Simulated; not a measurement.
# Hg (P6_3/mmc): further runs

The runs below take Hg through relaxation of cell and atoms, with PBEsol.

All numbers are computed with an electronic-structure code; they aren't measurements. Logs are shortened: lines on timing, memory, paths and dates and some standing lists are left out, and cuts for length are marked.

### Step 1. The crystal as given

It takes space group P6_3/mmc (No. 194, hexagonal). The conventional cell has a = 3.462 Å, b = 3.462 Å, c = 5.488 Å, α = 90.00°, β = 90.00°, γ = 120.00°. Hg (site symmetry -6m2) is surrounded by 12 Hg at 3.39 to 3.46 Å.

### Step 2. Relaxation of cell and atoms, PBEsol, target pressure 5 GPa, at which the enthalpy is minimised

The input, input.yaml:

```yaml
crystal:
  lattice:
    - [3.4618096384, 0.0, 0.0]
    - [-1.7309048192, 2.9980150899, 0.0]
    - [0.0, 0.0, 5.48754828]
  atoms:
    - { symbol: Hg, position: [0.3333333333, 0.6666666667, 0.25] }
    - { symbol: Hg, position: [0.6666666667, 0.3333333333, 0.75] }
hamiltonian:
  xc: pbesol
  pseudopotentials: { kind: paw }
kpoints:
  mp_grid: { grid: [9, 9, 5] }
scf:
  occupations: { method: fermi_dirac, width: 0.05 }
output:
  forces: true
  stress: true
  eigenvalues: true
relax:
  f_tol: 0.01
  max_steps: 40
  cell: { stress_tol: 0.05, p_target: 5.0 }
```

Potentials or basis: built-in PAW.

Command:

```console
$ dft run input.yaml --threads 2 --pin off --max-ram 5632MiB --backend cpu --events-out ev --progress --plain --runs-dir out
```

Log:

```text
Warning: RAYON_NUM_THREADS=2 ignored (pool sized by the plan → 2); use --threads N
Engine: dft, aarch64-unknown-linux-gnu
Pseudopotentials: kind: paw
Pseudopotential: Hg, paw, valence charge 20, recommended cutoff 420 eV (normal), Hg.paw
Functional definition: PBEsol
  exchange = pbesol_x
  correlation = pbesol_c
Crystal: 2 atoms, lattice volume = 56.953 Å³
Basis set: ecut = 420 eV, 1093 PW (Γ), exchange–correlation on 48×48×80 points (8 copies of the dense FFT grid, shifted against one another)
Bands: 24, of which v1, the nominal top of the filled ones, is band 20 counted from 1 (19 counted from 0)
Symmetry: 24 space group operations
Space group: P63/mmc (ITA 194), of the structure as read, at distance tolerance 3.8e-5 Å
k-points: 36 of 405
Non-local potential: Hg, projectors of the file, l = 0: 3, l = 1: 2, l = 2: 2, l = 3: 1
PAW form: soft (Blöchl's): semilocal exchange-correlation on the pseudo side does not see the compensation charge
PAW frozen core: Hg, regenerated for the run's functional, and the local potential with it (the file was generated under x = pbe(κ = 0.804, μ = 0.2195149727645171), c = pbe(β = 0.06672455060314922))
PAW one-centre angular grid: Hg, 590 points (default); XC on 64 Gauss nodes
Initial density: superposition of atomic densities (neutral atoms: chi_scale 0, normalization atom), corrected by the library's trained network
Initial wavefunctions: pseudopotential atomic-orbital guess
Functional: x = pbesol(κ = 0.804, μ = 0.12345679012345678), c = pbesol(β = 0.046)
SCF iter   1: F=—  HF=-27335.878006 eV  |F-HF|=—  |Δ(HF+E_count)|=         —  Δρ=2.76e-3  dr2=2.54e-3  ethr=1.77e-3  ⟨swp⟩=5.9  Hψ=3322  notcnv=0
preconditioner: auto → Kerker (q_TF=auto, 2.572 Å⁻¹)  [metal: Δε(μ)=0.152 eV  Ē_g=10.371 eV  σ=0.050 eV  W_gap=0.47  n_scr=22 (ndim 8)  ℏωp=24.1 eV  f_vac=0.009  D(μ)=0.37/eV (n_scr^D=0)]
SCF iter   2: F=—  HF=-27335.878366 eV  |F-HF|=—  |Δ(HF+E_count)|=   3.60e-4  Δρ=1.26e-3  dr2=3.05e-4  ethr=6.35e-6  ⟨swp⟩=2.1  Hψ=1576  notcnv=0
SCF iter   3: F=—  HF=-27335.878348 eV  |F-HF|=—  |Δ(HF+E_count)|=   1.87e-5  Δρ=3.81e-4  dr2=2.41e-5  ethr=7.62e-7  ⟨swp⟩=2.0  Hψ=1294  notcnv=0
SCF iter   4: F=—  HF=-27335.878347 eV  |F-HF|=—  |Δ(HF+E_count)|=   9.12e-7  Δρ=4.99e-5  dr2=2.09e-6  ethr=6.03e-8  ⟨swp⟩=2.1  Hψ=1151  notcnv=0
SCF iter   5: F=—  HF=-27335.878347 eV  |F-HF|=—  |Δ(HF+E_count)|=   1.38e-7  Δρ=2.42e-5  dr2=3.06e-7  ethr=5.23e-9  ⟨swp⟩=2.0  Hψ=1296  notcnv=0
SCF iter   6: F=-27335.878347 eV  HF=-27335.878347 eV  |F-HF|=7.97e-10  |Δ(HF+E_count)|=   4.36e-8  Δρ=3.81e-6  dr2=9.38e-9  ethr=2.50e-10  ⟨swp⟩=4.2  Hψ=2978  notcnv=0
SCF 1 converged in 6 iterations: F = -27335.878347 eV  dr2 = 9.38e-9
relax step   1: F+E_penalty+E_count = -27335.87834673 eV  Δ(F+E_penalty+E_count) = +0.000e0 eV  max|allowed force component| = 9.252e-17 eV/Å  Δτ_max = 0.0000 Å  P = -2.487 GPa  Ω = 56.953 Å³  (6 SCF iters, dr2 threshold 1.00e-7 eV, accepted)
Crystal: 2 atoms, lattice volume = 49.083 Å³
Basis set: ecut = 420 eV, 965 PW (Γ), exchange–correlation on 48×48×80 points (8 copies of the dense FFT grid, shifted against one another)
Initial density: handed on by an earlier stage of this run
[... 77 lines left out ...]
SCF 9 converged in 3 iterations: F = -27335.926554 eV  dr2 = 1.28e-11
relax step   9: F+E_penalty+E_count = -27335.92655411 eV  Δ(F+E_penalty+E_count) = +4.095e-6 eV  max|allowed force component| = 7.170e-17 eV/Å  Δτ_max = 0.0000 Å  P = +5.005 GPa  Ω = 42.442 Å³  stress off target by 5.53e-3 GPa  SCF on the basis re-selected at this cell (its energy is not comparable with the rows above)  (3 SCF iters)
basis re-selected at this cell: Δ(F+E_penalty+E_count) = +4.095e-6 eV, ΔP = +0.000 GPa vs the last step (what re-selecting the basis moved, of the pressure what is left beyond the Pulay correction that the steps carried, after the strain that the cell walked since its last selection, with what the two solves' SCF thresholds leave and, on support functions, any second-order correction that the steps lacked; it is no measure of the basis error at this ecutwfc). This SCF's stress stands 5.53e-3 GPa from its target on what of the cell is left free (relax.cell.stress_tol is 5.00e-2 GPa) and its largest allowed force component is 7.17e-17 eV/Å (relax.f_tol is 1.00e-2 eV/Å): within both
SCF converged after 3 iterations
Free energy (F): -27335.926554 eV
Harris-Foulkes:  -27335.926554 eV  (|F-HF|=7.28e-12)
Internal energy: -27335.919584 eV  (E = F + TS)
E sigma→0 (E₀):  -27335.923069 eV
Entropy (-TS):   -0.006971 eV (-3.485 meV/atom)
Fermi energy:    16.840813 eV
--- Per-component energies (eV) ---
  E_band       = -700.420503
  E_kinetic    = 1210.455556
  E_local      = -4650.393954  (includes V_loc(G=0)·N_el)
  E_nonlocal   = 151.734623
  E_hartree    = 2000.756840
  E_xc         = -439.524453
  E_vxc        = -525.560901  (∫ρ·V_xc dr)
  E_paw        = -19601.367951  (= ΣΔE_a)
  E_vpaw       = -888.171180  (= ΣTr[D̂ρ^β])
  E_aug_tail   = 0.001770  (compensation charges beyond the density's cutoff)
  E_ewald      = -6008.239316
  E_core_change = 0.657303  (= ΣΔE_core)
  E_smearing   = -0.006971  (= −TS)
  E_closure    = -0.000000  (closes the sum)
  Σ components = -27335.926554   (vs F -27335.926554, Δ=0.00e0)
--- Forces (eV/Å), atoms counted from 1 ---
  atom   1  Hg     0.00000000     0.00000000    -0.00000000
  atom   2  Hg    -0.00000000    -0.00000000     0.00000000
  max |Σ_I F_I| component: 9.25e-18 eV/Å
--- Stress (GPa, compression-positive) ---
        5.004229      -0.000000       0.000000
        0.000000       5.004229       0.000000
        0.000000       0.000000       5.005528
  P = ⅓ Tr σ = 5.0047 GPa (50.047 kbar)
--- Band table (eV; the first three rows and the last of 36) ---
  k-point 0: bands = ["-98.1468", "-98.1450", "-46.5569", "-46.5171", "-46.5171", "-46.5090", "-46.5090", "-46.5037", "6.8991", "8.2184", "9.4650", "9.6179", "9.6179", "9.7746", "9.7746", "10.1432", "10.1432", "10.9034", "10.9034", "14.6368", "15.2853", "29.6635", "30.4285", "30.6109"]
  k-point 1: bands = ["-98.1467", "-98.1452", "-46.5518", "-46.5163", "-46.5163", "-46.5098", "-46.5098", "-46.5088", "7.1608", "8.2469", "9.4448", "9.5798", "9.5798", "9.7259", "9.7259", "10.2709", "10.2709", "10.8676", "10.8676", "12.3463", "18.0951", "28.6843", "29.9303", "30.7115"]
  k-point 2: bands = ["-98.1462", "-98.1456", "-46.5385", "-46.5221", "-46.5143", "-46.5143", "-46.5118", "-46.5118", "7.8093", "8.2335", "9.5452", "9.5643", "9.5643", "9.6275", "9.6275", "10.4339", "10.5199", "10.5199", "10.7410", "10.7410", "21.6150", "25.3750", "29.7373", "30.1254"]
  k-point 35: bands = ["-98.1441", "-98.1441", "-46.5545", "-46.5545", "-46.5503", "-46.5460", "-46.5182", "-46.5182", "8.9850", "8.9850", "9.2628", "9.5605", "9.8023", "9.8023", "10.1168", "10.2370", "10.9267", "10.9267", "16.8035", "16.8035", "18.7885", "18.7885", "19.1899", "20.5318"]
--- Relaxed structure (7 steps of the walk, 7 accepted, 2 SCFs on fresh bases) ---
  F+E_penalty+E_count = -27335.92655411 eV   max|allowed force component| = 7.170e-17 eV/Å   (the final SCF, on the basis selected at the relaxed cell)
  cell:  # Å, volume = 42.4417 Å³
    - [3.082381962583469, 0.0, 0.0]
    - [-1.5411909812917346, 2.66942108376422, 0.0]
    - [0.0, 0.0, 5.158095961693147]
  atoms:
    - { symbol: Hg, position: [0.3333333333333333, 0.6666666666666666, 0.25] }
    - { symbol: Hg, position: [0.6666666666666665, 0.3333333333333333, 0.7500000000000002] }
```

Run time: 7.5 s. Hardware: 2 threads of Arm Neoverse V2, shared host; peak memory 0.33 GiB.

Results:

| Quantity | Value |
| --- | --- |
| Free energy | -27335.9266 eV |
| Relaxed volume | 21.22 Å³/atom |
| Relaxed cell | a = 3.082 Å, b = 3.082 Å, c = 5.158 Å, α = 90.00°, β = 90.00°, γ = 120.00° |
| Space group after relaxing (to 0.05 Å) | P6_3/mmc (No. 194) |
| Energy change on relaxing (the enthalpy is what falls) | -24.1 meV/atom |
| Ionic steps | 9 |
| Pressure after relaxing | 5.0 GPa |
| Band gap on the k mesh | none (metal or under the smearing width) |

The path:
| step | energy change (eV) | largest force (eV/Å) | volume (Å³) |
| --- | --- | --- | --- |
| 1 | 0.0000 | 0.0000 | 56.95 |
| 2 | -0.1043 | 0.0000 | 49.08 |
| 3 | -0.0381 | 0.0000 | 42.29 |
| 4 | -0.0565 | 0.0000 | 42.67 |
| 5 | -0.0492 | 0.0000 | 42.41 |
| 6 | -0.0515 | 0.0000 | 42.46 |
| 7 | -0.0489 | 0.0000 | 42.46 |
| 8 | -0.0482 | 0.0000 | 42.44 |
| 9 | -0.0482 | 0.0000 | 42.44 |

Final structure:
```yaml
crystal:
  lattice:
    - [3.08238, 0.00000, 0.00000]
    - [-1.54119, 2.66942, 0.00000]
    - [0.00000, 0.00000, 5.15810]
  atoms:
    - { symbol: Hg, position: [0.33333, 0.66667, 0.25000] }
    - { symbol: Hg, position: [0.66667, 0.33333, 0.75000] }
```

Caveat: the volume moved by over 15 %; the plane-wave basis is chosen anew once the cell has moved, so the energies of steps on either side of that aren't comparable; the PAW data sets come from PBE, with cores solved anew for the run's functional, which leaves a small shift of forces and pressure.

### Step 3. Relaxation of cell and atoms, PBEsol, target pressure 10 GPa, at which the enthalpy is minimised

Changes to input.yaml since step 2:

```diff
@@ -19,2 +19,6 @@
   eigenvalues: true
+  write_density: true
+  write_potential: true
+  elf: true
+  volumetric_format: npy
 relax:
@@ -22,2 +26,2 @@
   max_steps: 40
-  cell: { stress_tol: 0.05, p_target: 5.0 }
+  cell: { stress_tol: 0.05, p_target: 10.0 }
```

Potentials or basis: built-in PAW.

Command:

```console
$ dft run input.yaml --threads 2 --pin off --max-ram 5632MiB --backend cpu --events-out ev --progress --plain --runs-dir out
```

Log:

```text
Warning: RAYON_NUM_THREADS=2 ignored (pool sized by the plan → 2); use --threads N
[... 6 set-up lines as earlier in the session ...]
Crystal: 2 atoms, lattice volume = 56.953 Å³
Basis set: ecut = 420 eV, 1093 PW (Γ), exchange–correlation on 48×48×80 points (8 copies of the dense FFT grid, shifted against one another)
Bands: 24, of which v1, the nominal top of the filled ones, is band 20 counted from 1 (19 counted from 0)
[... 2 set-up lines as earlier in the session ...]
k-points: 36 of 405
[... 7 set-up lines as earlier in the session ...]
[... 121 lines left out ...]
  E_ewald      = -6128.092837
  E_core_change = 0.657303  (= ΣΔE_core)
  E_smearing   = -0.007136  (= −TS)
  E_closure    = -0.000000  (closes the sum)
  Σ components = -27335.815487   (vs F -27335.815487, Δ=0.00e0)
--- Forces (eV/Å), atoms counted from 1 ---
  atom   1  Hg     0.00000000     0.00000000     0.00000000
  atom   2  Hg     0.00000000     0.00000000     0.00000000
  max |Σ_I F_I| component: 1.39e-17 eV/Å
--- Stress (GPa, compression-positive) ---
       10.002684      -0.000000       0.000000
       -0.000000      10.002684       0.000000
        0.000000       0.000000      10.002610
  P = ⅓ Tr σ = 10.0027 GPa (100.027 kbar)
--- Band table (eV; the first three rows and the last of 36) ---
  k-point 0: bands = ["-96.9416", "-96.9391", "-45.3594", "-45.3082", "-45.3082", "-45.2981", "-45.2981", "-45.2912", "7.7176", "9.1640", "10.5692", "10.7542", "10.7542", "10.9288", "10.9288", "11.3664", "11.3664", "12.2024", "12.2024", "15.6874", "16.7576", "31.1058", "31.8380", "32.6105"]
  k-point 1: bands = ["-96.9413", "-96.9393", "-45.3529", "-45.3072", "-45.3072", "-45.2991", "-45.2991", "-45.2977", "7.9900", "9.1895", "10.5464", "10.7155", "10.7155", "10.8760", "10.8760", "11.5043", "11.5043", "12.1626", "12.1626", "13.4760", "19.5072", "30.1606", "31.4724", "32.3583"]
  k-point 2: bands = ["-96.9407", "-96.9399", "-45.3359", "-45.3148", "-45.3047", "-45.3047", "-45.3016", "-45.3016", "8.6705", "9.1517", "10.6415", "10.7002", "10.7002", "10.7692", "10.7692", "11.5218", "11.7773", "11.7773", "12.0218", "12.0218", "23.1337", "26.9696", "31.1963", "31.5837"]
  k-point 35: bands = ["-96.9377", "-96.9377", "-45.3575", "-45.3575", "-45.3526", "-45.3470", "-45.3098", "-45.3098", "10.0430", "10.0430", "10.3381", "10.6550", "10.9327", "10.9327", "11.3009", "11.4435", "12.2279", "12.2279", "18.3566", "18.3566", "20.2541", "20.2541", "20.6499", "22.0431"]
--- Relaxed structure (8 steps of the walk, 8 accepted, 2 SCFs on fresh bases) ---
  F+E_penalty+E_count = -27335.81548725 eV   max|allowed force component| = 6.939e-18 eV/Å   (the final SCF, on the basis selected at the relaxed cell)
  cell:  # Å, volume = 39.9951 Å³
    - [3.016681273267102, 0.0, 0.0]
    - [-1.508340636633551, 2.6125226177700966, 0.0]
    - [0.0, 0.0, 5.0747845697265666]
  atoms:
    - { symbol: Hg, position: [0.3333333333333334, 0.6666666666666669, 0.25000000000000006] }
    - { symbol: Hg, position: [0.6666666666666667, 0.3333333333333334, 0.7500000000000001] }
```

rho_z.tsv:

```text
# z_ang	rho[e/angstrom^3]
# format = dft-planar-average/11
# lattice	3.016681273	0.000000000	0.000000000
# lattice	-1.508340637	2.612522618	0.000000000
# lattice	0.000000000	0.000000000	5.074784570
# sites	2
# site	80	-0.000000000	1.741681745	1.268696142
# site	80	1.508340637	0.870840873	3.806088427
0.000000	1.746273e-1
0.140966	1.904205e-1
0.281932	2.414670e-1
0.422899	3.550293e-1
0.563865	5.812684e-1
0.704831	9.382895e-1
[... 28 lines left out ...]
4.792852	2.414670e-1
4.933818	1.904205e-1
```

Wall time 8.8 s (2 threads of Arm Neoverse V2, shared host); peak memory 0.34 GiB.

What came out:

```yaml
Free_energy: -27335.8155 eV
Relaxed_volume: 20.00 Å³/atom
Relaxed_cell: a = 3.017 Å, b = 3.017 Å, c = 5.075 Å, α = 90.00°, β = 90.00°, γ = 120.00°
Space_group_after_relaxing_to_0.05_Å: P6_3/mmc (No. 194)
Energy_change_on_relaxing_the_enthalpy_is_what_falls: +31.4 meV/atom
Ionic_steps: 10
Pressure_after_relaxing: 10.0 GPa
Band_gap_on_the_k_mesh: none (metal or under the smearing width)
```

The path:
| step | energy change (eV) | largest force (eV/Å) | volume (Å³) |
| --- | --- | --- | --- |
| 1 | 0.0000 | 0.0000 | 56.95 |
| 2 | -0.1045 | 0.0000 | 49.05 |
| 3 | -0.0302 | 0.0000 | 42.11 |
| 4 | 0.1531 | 0.0000 | 38.74 |
| 5 | 0.0538 | 0.0000 | 40.12 |
| 6 | 0.0585 | 0.0000 | 40.02 |
| 7 | 0.0588 | 0.0000 | 40.02 |
| 8 | 0.0615 | 0.0000 | 40.02 |
| 9 | 0.0629 | 0.0000 | 40.00 |
| 10 | 0.0629 | 0.0000 | 40.00 |

Final structure:
```cif
data_structure
_symmetry_space_group_name_H-M 'P 1'
_symmetry_Int_Tables_number 1
_cell_length_a 3.0167
_cell_length_b 3.0167
_cell_length_c 5.0748
_cell_angle_alpha 90.000
_cell_angle_beta 90.000
_cell_angle_gamma 120.000
_cell_volume 40.00
loop_
_atom_site_label
_atom_site_type_symbol
_atom_site_fract_x
_atom_site_fract_y
_atom_site_fract_z
_atom_site_occupancy
Hg1 Hg 0.33333 0.66667 0.25000 1
Hg2 Hg 0.66667 0.33333 0.75000 1
```

Caveat: the volume moved by over 15 %; the plane-wave basis is chosen anew once the cell has moved, so the energies of steps on either side of that aren't comparable; the PAW data sets come from PBE, with cores solved anew for the run's functional, which leaves a small shift of forces and pressure. The run has no spin-orbit coupling, so splittings on Hg are missing.

### Step 4. Relaxation of cell and atoms, PBEsol, target pressure 20 GPa, at which the enthalpy is minimised

Changes to input.yaml since step 3:

```diff
@@ -26,2 +26,2 @@
   max_steps: 40
-  cell: { stress_tol: 0.05, p_target: 10.0 }
+  cell: { stress_tol: 0.05, p_target: 20.0 }
```

Command:

```console
$ dft run input.yaml --threads 2 --pin off --max-ram 5632MiB --backend cpu --events-out ev --progress --plain --runs-dir out
```

It took 8.8 s on 2 threads of Arm Neoverse V2, shared host; peak memory 0.34 GiB.

It converged, with:

```
Free energy                                            : -27335.5433 eV
Relaxed volume                                         : 18.50 Å³/atom
Relaxed cell                                           : a = 2.943 Å, b = 2.943 Å, c = 4.932 Å, α = 90.00°, β = 90.00°, γ = 120.00°
Space group after relaxing (to 0.05 Å)                 : P6_3/mmc (No. 194)
Energy change on relaxing (the enthalpy is what falls) : +167.5 meV/atom
Ionic steps                                            : 10
Pressure after relaxing                                : 20.0 GPa
Band gap on the k mesh                                 : none (metal or under the smearing width)
```

Step by step:
| step | energy change (eV) | largest force (eV/Å) | volume (Å³) |
| --- | --- | --- | --- |
| 1 | 0.0000 | 0.0000 | 56.95 |
| 2 | -0.1045 | 0.0000 | 49.04 |
| 3 | -0.0250 | 0.0000 | 41.99 |
| 4 | 0.4478 | 0.0000 | 36.22 |
| 5 | 0.3164 | 0.0000 | 37.14 |
| 6 | 0.3338 | 0.0000 | 36.99 |
| 7 | 0.3307 | 0.0000 | 37.02 |
| 8 | 0.3336 | 0.0000 | 37.02 |
| 9 | 0.3351 | 0.0000 | 37.01 |
| 10 | 0.3351 | 0.0000 | 37.01 |

Final structure:
```
Hg
1.0
     2.94343    0.00000    0.00000
    -1.47172    2.54909    0.00000
     0.00000    0.00000    4.93201
Hg
2
Direct
  0.33333 0.66667 0.25000
  0.66667 0.33333 0.75000
```

Levels at points of the mesh, in eV from the Fermi level:
```tsv
k point	band 16	band 17	band 18	band 19	band 20	band 21	band 22	band 23	band 24
(0.00, 0.00, 0.00)	-7.44	-7.44	-6.46	-6.46	-3.26	-1.51	12.53	13.50	14.43
```

Caveat: the volume moved by over 15 %; the plane-wave basis is chosen anew once the cell has moved, so the energies of steps on either side of that aren't comparable; the PAW data sets come from PBE, with cores solved anew for the run's functional, which leaves a small shift of forces and pressure.

### Step 5. Relaxation of cell and atoms, PBEsol, target pressure 30 GPa, at which the enthalpy is minimised

Changes to input.yaml since step 4:

```diff
@@ -26,2 +26,2 @@
   max_steps: 40
-  cell: { stress_tol: 0.05, p_target: 20.0 }
+  cell: { stress_tol: 0.05, p_target: 30.0 }
```

Command:

```console
$ dft run input.yaml --threads 2 --pin off --max-ram 5632MiB --backend cpu --events-out ev --progress --plain --runs-dir out
```

It took 9 s on 2 threads of Arm Neoverse V2, shared host; peak memory 0.34 GiB.

It converged, with:

```yaml
Free_energy: -27335.2399 eV
Relaxed_volume: 17.52 Å³/atom
Relaxed_cell: a = 2.893 Å, b = 2.893 Å, c = 4.834 Å, α = 90.00°, β = 90.00°, γ = 120.00°
Space_group_after_relaxing_to_0.05_Å: P6_3/mmc (No. 194)
Energy_change_on_relaxing_the_enthalpy_is_what_falls: +319.2 meV/atom
Ionic_steps: 10
Pressure_after_relaxing: 30.0 GPa
Band_gap_on_the_k_mesh: none (metal or under the smearing width)
```

Step by step:
| step | energy change (eV) | largest force (eV/Å) | volume (Å³) |
| --- | --- | --- | --- |
| 1 | 0.0000 | 0.0000 | 56.95 |
| 2 | -0.1045 | 0.0000 | 49.03 |
| 3 | -0.0227 | 0.0000 | 41.95 |
| 4 | 0.4866 | 0.0000 | 36.01 |
| 5 | 0.5746 | 0.0000 | 35.43 |
| 6 | 0.6627 | 0.0000 | 34.89 |
| 7 | 0.6347 | 0.0000 | 35.04 |
| 8 | 0.6368 | 0.0000 | 35.03 |
| 9 | 0.6354 | 0.0000 | 35.04 |
| 10 | 0.6385 | 0.0000 | 35.04 |

Final structure:
```
CELL_PARAMETERS angstrom
2.89306 0.00000 0.00000
-1.44653 2.50546 0.00000
0.00000 0.00000 4.83378
ATOMIC_POSITIONS crystal
Hg 0.33333 0.66667 0.25000
Hg 0.66667 0.33333 0.75000
```

Levels at points of the mesh, in eV from the Fermi level:
```
           k point  band 16  band 17  band 18  band 19  band 20  band 21  band 22  band 23  band 24
(0.00, 0.00, 0.00)    -7.80    -7.80    -6.69    -6.69    -3.71    -1.45    12.33    13.45    14.34
```

Caveat: the volume moved by over 15 %; the plane-wave basis is chosen anew once the cell has moved, so the energies of steps on either side of that aren't comparable; the PAW data sets come from PBE, with cores solved anew for the run's functional, which leaves a small shift of forces and pressure. Spin-orbit coupling is left out, which matters for the levels of Hg.

### Step 6. Summary

| cell | target pressure (GPa) | gap on the mesh (eV) | pressure (GPa) |
| --- | --- | --- | --- |
| relaxed to 5 GPa | 5 | none | 5.0 |
| relaxed to 10 GPa | 10 | none | 10.0 |
| relaxed to 20 GPa | 20 | none | 20.0 |
| relaxed to 30 GPa | 30 | none | 30.0 |

Alike in all rows: task relaxation of cell and atoms; level PBEsol; potentials or basis built-in PAW; no spin polarisation; k mesh 9 × 9 × 5; cutoff (eV) 420; smearing fermi-dirac 0.05 eV.

Caveats: the volume moved by over 15 %; the plane-wave basis is chosen anew once the cell has moved, so the energies of steps on either side of that aren't comparable; the PAW data sets come from PBE, with cores solved anew for the run's functional, which leaves a small shift of forces and pressure.

Total energies depend on the potentials used, so only differences within one code and one set of settings carry meaning.
